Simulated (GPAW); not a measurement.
# Al (Fm-3m) in GPAW: notebook, part 2 of 2

GPAW 26.7.0. Earlier steps stand in the parts before.

## 3. Equation of state, MS2

run.py

```python
from ase.eos import EquationOfState
from ase.io import Trajectory, read
from ase.units import GPa
from gpaw import GPAW, PW

atoms = read('Al.xyz')

traj = Trajectory('eos.traj', 'w')
volumes, energies = [], []
for x in [0.94, 0.96, 0.98, 1.0, 1.02, 1.04, 1.06]:
    a = atoms.copy()
    a.set_cell(atoms.cell * x**(1 / 3), scale_atoms=True)
    calc = GPAW(mode=PW(600),
                xc='MGGA_X_MS2+GGA_C_REGTPSS',
                kpts={'size': (11, 11, 11), 'gamma': True},
                occupations={'name': 'fermi-dirac', 'width': 0.05},
                nbands=7,
                convergence={'density': 1e-05, 'energy': 1e-05},
                maxiter=150,
                txt=f'eos-{x:.2f}.txt')
    a.calc = calc
    energies.append(a.get_potential_energy(force_consistent=True))
    volumes.append(a.get_volume())
    p = -a.get_stress()[:3].mean() / GPa
    calc.write(f'eos-{x:.2f}.gpw')
    traj.write(a)
    print(f'{x:.2f} {volumes[-1]:10.4f} A^3 {energies[-1]:14.6f} eV {p:9.3f} GPa', flush=True)

v0, e0, B = EquationOfState(volumes, energies, eos='birchmurnaghan').fit()
print(f'V0 = {v0:.4f} A^3, E0 = {e0:.6f} eV, B0 = {B / GPa:.2f} GPa')
```

Al.xyz

```xyz
1
Lattice="0.0000000000 2.0248050000 2.0248050000 2.0248050000 0.0000000000 2.0248050000 2.0248050000 2.0248050000 0.0000000000" Properties=species:S:1:pos:R:3 pbc="T T T"
Al     0.0000000000      0.0000000000      0.0000000000
```

Potentials or basis: GPAW PAW data sets (gpaw-data 1.2.1), pw.

Started as:

```console
$ OMP_NUM_THREADS=1 python run.py
```

The program printed:

```text
__  _  _
 | _ |_)|_||  |
 |__||  | ||/\| - 26.7.0

Input parameters:
  mode=PW(ecut=600.0),
  convergence={'density': 1e-05, 'energy': 1e-05},
  kpts=MonkhorstPack(size=(11, 11, 11), gamma=True),
  maxiter=150,
  nbands=7,
  occupations=Occupations(name='fermi-dirac', width=0.05),
  xc=XC(name='MGGA_X_MS2+GGA_C_REGTPSS')

Diagonalizing LCAO Hamiltonian
Converting LCAO to pw mode

       Al

Atoms  # Å, Bohr magnetons
|   | symbol |        x |        y |        z |    initial magnetic moments |
|---|--------|----------|----------|----------|-----------------------------|
| 0 |     Al | 0.000000 | 0.000000 | 0.000000 | ( 0.0000,  0.0000,  0.0000) |

Unit cell  # Å
| periodic |        x |        y |        z |  lengths |    angles |
|----------|----------|----------|----------|----------|-----------|
|      yes | 0.000000 | 1.983471 | 1.983471 | 2.805051 | 60.000000 |
|      yes | 1.983471 | 0.000000 | 1.983471 | 2.805051 | 60.000000 |
|      yes | 1.983471 | 1.983471 | 0.000000 | 2.805051 | 60.000000 |

Number of symmetries: 48
Symmetry operations  # r_c * U_cc + t_c -> r_c
|    | kind |            matrix            |
|----|------|------------------------------|
|  0 |  σ   |  1, 0, 0,  1, 0,-1,  1,-1, 0 |
|  1 |  C2  |  1, 0, 0,  1,-1, 0,  1, 0,-1 |
|  2 |  E   |  1, 0, 0,  0, 1, 0,  0, 0, 1 |
|  3 |  σ   |  1, 0, 0,  0, 0, 1,  0, 1, 0 |
|  4 |  C4  |  1, 0,-1,  1, 0, 0,  1,-1, 0 |
|  5 |  S6  |  1, 0,-1,  1,-1, 0,  1, 0, 0 |
|  6 |  σ   |  1, 0,-1,  0, 1,-1,  0, 0,-1 |
|  7 |  C3  |  1, 0,-1,  0, 0,-1,  0, 1,-1 |
|  8 |  S6  |  1,-1, 0,  1, 0, 0,  1, 0,-1 |
|  9 |  C4  |  1,-1, 0,  1, 0,-1,  1, 0, 0 |
| 10 |  C3  |  1,-1, 0,  0,-1, 1,  0,-1, 0 |
| 11 |  σ   |  1,-1, 0,  0,-1, 0,  0,-1, 1 |
| 12 |  σ   |  0, 1, 0,  1, 0, 0,  0, 0, 1 |
| 13 |  C4  |  0, 1, 0,  0, 1,-1, -1, 1, 0 |
| 14 |  C3  |  0, 1, 0,  0, 0, 1,  1, 0, 0 |
| 15 |  S6  |  0, 1, 0, -1, 1, 0,  0, 1,-1 |
| 16 |  C2  |  0, 1,-1,  1, 0,-1,  0, 0,-1 |
| 17 |  σ   |  0, 1,-1,  0, 1, 0, -1, 1, 0 |
| 18 |  S4  |  0, 1,-1,  0, 0,-1,  1, 0,-1 |
| 19 |  C4  |  0, 1,-1, -1, 1, 0,  0, 1, 0 |
| 20 |  C3  |  0, 0, 1,  1, 0, 0,  0, 1, 0 |
| 21 |  σ   |  0, 0, 1,  0, 1, 0,  1, 0, 0 |
| 22 |  S6  |  0, 0, 1,  0,-1, 1, -1, 0, 1 |
| 23 |  C4  |  0, 0, 1, -1, 0, 1,  0,-1, 1 |
| 24 |  S4  |  0, 0,-1,  1, 0,-1,  0, 1,-1 |
| 25 |  C3  |  0, 0,-1,  0, 1,-1,  1, 0,-1 |
| 26 |  C2  |  0, 0,-1,  0,-1, 0, -1, 0, 0 |
| 27 |  S6  |  0, 0,-1, -1, 0, 0,  0,-1, 0 |
| 28 |  S4  |  0,-1, 1,  1,-1, 0,  0,-1, 0 |
| 29 |  C4  |  0,-1, 1,  0, 0, 1, -1, 0, 1 |
| 30 |  C2  |  0,-1, 1,  0,-1, 0,  1,-1, 0 |
| 31 |  σ   |  0,-1, 1, -1, 0, 1,  0, 0, 1 |
| 32 |  C3  |  0,-1, 0,  1,-1, 0,  0,-1, 1 |
| 33 |  S6  |  0,-1, 0,  0, 0,-1, -1, 0, 0 |
| 34 |  S4  |  0,-1, 0,  0,-1, 1,  1,-1, 0 |
| 35 |  C2  |  0,-1, 0, -1, 0, 0,  0, 0,-1 |
| 36 |  C2  | -1, 1, 0,  0, 1, 0,  0, 1,-1 |
| 37 |  S6  | -1, 1, 0,  0, 1,-1,  0, 1, 0 |
| 38 |  S4  | -1, 1, 0, -1, 0, 1, -1, 0, 0 |
| 39 |  C3  | -1, 1, 0, -1, 0, 0, -1, 0, 1 |
| 40 |  S6  | -1, 0, 1,  0, 0, 1,  0,-1, 1 |
| 41 |  C2  | -1, 0, 1,  0,-1, 1,  0, 0, 1 |
| 42 |  C3  | -1, 0, 1, -1, 1, 0, -1, 0, 0 |
| 43 |  S4  | -1, 0, 1, -1, 0, 0, -1, 1, 0 |
| 44 |  C2  | -1, 0, 0,  0, 0,-1,  0,-1, 0 |
| 45 |  i   | -1, 0, 0,  0,-1, 0,  0, 0,-1 |
| 46 |  σ   | -1, 0, 0, -1, 1, 0, -1, 0, 1 |
| 47 |  C2  | -1, 0, 0, -1, 0, 1, -1, 1, 0 |

BZ-sampling:
  Number of BZ points: 1331
  Number of IBZ points: 56

  Monkhorst-Pack size: [11, 11, 11]
  Monkhorst-Pack shift: [0, 0, 0]

K-points  # in reciprocal-cell coordinates
|     |                                coordinates |     weight |
|-----|--------------------------------------------|------------|
|   0 | (  0.00000000,   0.00000000,   0.00000000) | 0.00075131 |
|   1 | (  0.09090909,   0.09090909,   0.00000000) | 0.00450789 |
|   2 | (  0.09090909,   0.09090909,   0.09090909) | 0.00601052 |
|   3 | (  0.18181818,   0.09090909,   0.09090909) | 0.00901578 |
|   4 | (  0.18181818,   0.18181818,   0.00000000) | 0.00450789 |
|   5 | (  0.18181818,   0.18181818,   0.09090909) | 0.01803156 |
|   6 | (  0.18181818,   0.18181818,   0.18181818) | 0.00601052 |
|   7 | (  0.27272727,   0.18181818,   0.09090909) | 0.01803156 |
|   8 | (  0.27272727,   0.18181818,   0.18181818) | 0.01803156 |
|   9 | (  0.27272727,   0.27272727,   0.00000000) | 0.00450789 |
| ... |                                            |            |
|  55 | (  0.45454545,   0.45454545,   0.45454545) | 0.00601052 |

Plane wave coefficients: 534
Cutoff: 600.0 eV

Spin-components: 1 (collinear spins)
Bands:           7
Projectors:      5
Spin-degeneracy: 2
Datatype:        complex128

Parallelization:
  kpt:    1
  domain: 1
  band:   1

Density:
  Valence electrons: 3.0
  Components: 1
  Grid points: [16 16 16]
  Charge: 0.0  # |e|

Potential:
  Grid points: [16 16 16]

species:
  Al:
    name:    Aluminium
    Z:       13.0
    valence: 3
    core:    10
    charge:  0.0  # [|e|]
    compensation charges:
      type: gauss
      rc: 0.34  # [Å]
      lmax: 2
    cutoffs:
      filter: 1.91  # [Å]
      core: 2.36  # [Å]
    projectors
    | kind |    occ | energy [eV] | rcut [Å] |
    |------|--------|-------------|----------|
    |   3s |  2.000 |      -7.753 |    1.085 |
    |   3p |  1.000 |      -2.712 |    1.085 |
    |    s |        |      19.459 |    1.085 |
    |    p |        |      24.499 |    1.085 |
    |    d |        |       0.000 |    1.085 |

    Using partial waves for Al as LCAO basis

Reference energy: -6603.423265  # eV

eigensolver:
  PPCG
  Converge bands: occupied
  niter=2

density mixing:
  MSR1-Mixer
  Pratt-step length: 0.05
  Maximum mixing coefficient: 0.75
  Old densities: 10
  SVD Regularization: 0.005
  Good broyden scale: 1.0
  Trust region scale: 1.0
  Backstep threshold: 4.0
  History deletion threshold: 6.0
  Fourier metric: weight=20.0, sigma=0.015

occupation numbers:
  Fermi-Dirac:
    width: 0.0500  # eV

poisson solver:
  ecut: 4800.0  # eV

xc functional:
  name: MGGA_X_MS2+GGA_C_REGTPSS with 2 nearest neighbor stencil

convergence criteria:
- Maximum integral of absolute [dens]ity change: 1e-05 electrons / valence electron
- Maximum [total energy] change in last 3 cyles: 1e-05 eV / valence electron
- Maximum integral of absolute [eigenst]ate change: 4e-08 eV^2 / valence electron
maximum number of iterations: 150

SCF iterations
|iter     | |      energy | eigst |  dens |
|---------|-|-------------|-------|-------|
|iter:   1| |   -8.613399 | -0.12 |       |
|iter:   2| |   -7.558824 | -2.48 | -0.93 |
|iter:   3| |   -7.565423 | -2.70 | -0.98 |
|iter:   4| |   -7.566256 | -3.00 | -1.23 |
|iter:   5| |   -7.565321 | -4.78 | -1.69 |
|iter:   6| |   -7.565401 | -4.49 | -2.42 |
|iter:   7| |   -7.565406 | -6.68 | -3.33 |
|iter:   8| |   -7.565405c| -7.65c| -3.78 |
|iter:   9| |   -7.565405c| -9.06c| -4.91 |
|iter:  10| |   -7.565405c| -8.26c| -5.04c|

Converged in 10 steps
Energy contributions relative to reference atoms: (reference = -6603.423265)

Energy contributions:
  Kinetic:           4.097701
  Coulomb:          -1.775088
  Zero:             -0.023936
  External:          0.000000
  Xc:               -9.862125
  Entropy:          -0.003913
  Spinorbit:         0.000000
  ----------------------------
  Free energy:      -7.567361
  Extrapolated:     -7.565405

dipole moment: (-6.783878, -6.783878, -6.783878)  # |e|*Ang

Fermi level: 7.699
Eigenvalues  # (at kpt = [0.000, 0.000, 0.000])
| band index |      eig [eV] | occ [0-2] |
|------------|---------------|-----------|
|          0 |        -3.988 |     2.000 |
|          1 |        20.813 |     0.000 |
|          2 |        20.813 |     0.000 |
|          3 |        20.813 |     0.000 |
|          4 |        22.873 |     0.000 |
|          5 |        22.873 |     0.000 |
|          6 |        22.873 |     0.000 |

No gap
No difference between direct/indirect transitions

Stress tensor  # eV/Ang^3
|         x |         y |         z |
|-----------|-----------|-----------|
| -0.023839 |  0.000000 | -0.000000 |
|  0.000000 | -0.023839 |  0.000000 |
| -0.000000 |  0.000000 | -0.023839 |

# Writing to eos-0.94.gpw (mode='')
```

What came out:

```
Equilibrium volume : 16.28 Å³/atom (rough: see the caveat)
Bulk modulus       : 83 GPa (rough)
```

Energy against volume, from the lowest point:
| volume (Å³/atom) | energy (meV/atom) |
| --- | --- |
| 15.607 | 7.71 |
| 15.939 | 1.89 |
| 16.271 | 0.00 |
| 16.603 | 1.65 |
| 16.935 | 6.44 |
| 17.267 | 14.09 |
| 17.599 | 24.27 |

Caveat: the PAW data sets were made with another functional, which shifts forces and pressure a little.

## 4. Band structure, MS2

run.py

```python
from ase.dft.bandgap import bandgap
from ase.io import read, write
from ase.units import GPa
from gpaw import GPAW, PW

atoms = read('Al.xyz')

calc = GPAW(mode=PW(600),
            xc='MGGA_X_MS2+GGA_C_REGTPSS',
            kpts={'size': (11, 11, 11), 'gamma': True},
            occupations={'name': 'fermi-dirac', 'width': 0.05},
            nbands=7,
            convergence={'density': 1e-05, 'energy': 1e-05},
            maxiter=150,
            txt='gpaw.txt')
atoms.calc = calc
energy = atoms.get_potential_energy()
forces = atoms.get_forces()
stress = atoms.get_stress()
calc.write('gs.gpw')
write('result.traj', atoms)
print(f'Energy: {energy:.6f} eV')
print('Forces (eV/A):')
print(forces.round(4))
print('Stress (GPa):', (stress / GPa).round(3))
print('Fermi level:', round(calc.get_fermi_level(), 4), 'eV')
print(f'Gap: {bandgap(calc)[0]:.4f} eV, direct: {bandgap(calc, direct=True)[0]:.4f} eV')

path = atoms.cell.bandpath('GXWKGLUWLK,UX', npoints=80, eps=1e-4)
bs_calc = calc.fixed_density(kpts=path, symmetry='off', nbands=13,
                             convergence={'bands': 'CBM+6.0', 'eigenstates': 1e-6}, txt='bands.txt')
bs = bs_calc.band_structure()
bs.write('bs.json')
print(f'Gap on the path: {bandgap(bs_calc)[0]:.4f} eV')
```

Al.xyz is that of step 3.

Started as:

```console
$ OMP_NUM_THREADS=1 python run.py
```

The run converged. Its results:

```yaml
Free_energy: -7.5734 eV
Pressure: -1.6 GPa
Band_gap_along_the_path: none (metal or under the smearing width)
```

Levels at the corners of the path, in eV from the Fermi level:
```
point  band 1  band 2  band 3  band 4  band 5
    Γ  -11.24   12.71   12.71   12.71   14.30
    X   -2.95   -1.64    5.26    5.67    5.67
    W   -0.85   -0.85    0.15    1.10   15.97
    K   -1.90   -1.38   -0.42    6.65    8.23
    Γ  -11.24   12.71   12.71   12.71   14.30
    L   -4.64   -4.43   11.53   11.53   11.57
    U   -1.90   -1.38   -0.42    6.65    8.23
    W   -0.85   -0.85    0.15    1.10   15.97
    L   -4.64   -4.43   11.53   11.53   11.57
    K   -1.90   -1.38   -0.42    6.65    8.23
    U   -1.90   -1.38   -0.42    6.65    8.23
    X   -2.95   -1.64    5.26    5.67    5.67
```

Caveat: the PAW data sets were made with another functional, which shifts forces and pressure a little.

## 5. Band structure, PBE

run.py

```python
from ase import Atoms
from ase.dft.bandgap import bandgap
from ase.io import write
from gpaw import GPAW

atoms = Atoms(['Al'],
              cell=[[0.0, 2.024805, 2.024805],
                    [2.024805, 0.0, 2.024805],
                    [2.024805, 2.024805, 0.0]],
              scaled_positions=[[0.0, 0.0, 0.0]],
              pbc=True)

calc = GPAW(mode='lcao',
            h=0.2,
            basis='sz(dzp)',
            xc='PBE',
            kpts={'size': (11, 11, 11), 'gamma': True},
            occupations={'name': 'fermi-dirac', 'width': 0.05},
            convergence={'density': 1e-05, 'energy': 1e-05},
            maxiter=150,
            txt='gpaw.txt')
atoms.calc = calc
energy = atoms.get_potential_energy()
forces = atoms.get_forces()
calc.write('gs.gpw')
write('result.traj', atoms)
print(f'Energy: {energy:.6f} eV')
print('Forces (eV/A):')
print(forces.round(4))
print('Fermi level:', round(calc.get_fermi_level(), 4), 'eV')
print(f'Gap: {bandgap(calc)[0]:.4f} eV, direct: {bandgap(calc, direct=True)[0]:.4f} eV')

path = atoms.cell.bandpath('GXWKGLUWLK,UX', npoints=80, eps=1e-4)
bs_calc = calc.fixed_density(kpts=path, symmetry='off', txt='bands.txt')
bs = bs_calc.band_structure()
bs.write('bs.json')
print(f'Gap on the path: {bandgap(bs_calc)[0]:.4f} eV')
```

Potentials or basis: GPAW PAW data sets (gpaw-data 1.2.1), lcao:sz(dzp).

Started as:

```console
$ OMP_NUM_THREADS=1 python run.py
```

The run converged, but some of its settings lie outside the range that counts as converged, so its numbers aren't taken as properties of the crystal.

Results:

```yaml
Free_energy: -3.0717 eV
Band_gap_along_the_path: none (metal or under the smearing width)
```

Caveat: the real-space grid adds noise to forces; the basis of atomic orbitals isn't converged, which shifts pressures, moduli and gaps.

## 6. The runs side by side

| task | level | potentials or basis | band path | band points | pressure (GPa) |
| --- | --- | --- | --- | --- | --- |
| band structure | PBEsol | PAW data sets generated in the run's folder for this functional, pw | GXWKGLUWLK,UX | 60 | -1.8 |
| equation of state | MS2 | GPAW PAW data sets (gpaw-data 1.2.1), pw | - | - | - |
| band structure | MS2 | GPAW PAW data sets (gpaw-data 1.2.1), pw | GXWKGLUWLK,UX | 80 | -1.6 |

Alike in all rows: no spin polarisation; cell as given; k mesh 11 × 11 × 11; cutoff (eV) 600; smearing fermi-dirac 0.05 eV.

Caveats: the PAW data sets were made with another functional, which shifts forces and pressure a little (some runs).

Total energies depend on the potentials used, so only differences within one code and one set of settings carry meaning.
